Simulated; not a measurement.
TiSe2, 3 atoms in the cell. The structure is trigonal, space group P-3m1 (No. 164). The conventional cell has a = 3.536 Å, b = 3.536 Å, c = 6.004 Å, α = 90.00°, β = 90.00°, γ = 120.00°. Se (site symmetry 3m) has 3 Ti at 2.55 Å as nearest neighbours. Ti (site symmetry -3m) has 6 Se at 2.55 Å as nearest neighbours. 

- Program: an electronic-structure code
- Task: relaxation of cell and atoms
- Functional: PBEsol
- Potentials or basis: built-in PAW
- Cutoff: 420 eV (not typed: the program's choice for these potentials)
- k mesh: 9 × 9 × 5
- Occupations: fermi-dirac, width 0.05 eV
- Spin: no spin polarisation

Potentials or basis: built-in PAW.

Run with:

```console
$ dft run input.yaml --threads 2 --pin off --max-ram 5632MiB --backend cpu --events-out ev --progress --plain --runs-dir out
```

Hardware: 2 threads of Arm Neoverse N1 (shared host).

Problem. How long does it take, and how much memory?

Solution. Wall time 31 s on 2 threads of Arm Neoverse N1 (shared host), peak memory 0.4 GiB. Counts: scf iterations 41, plane waves 1213, k points 50, bands 27, ion steps 7.
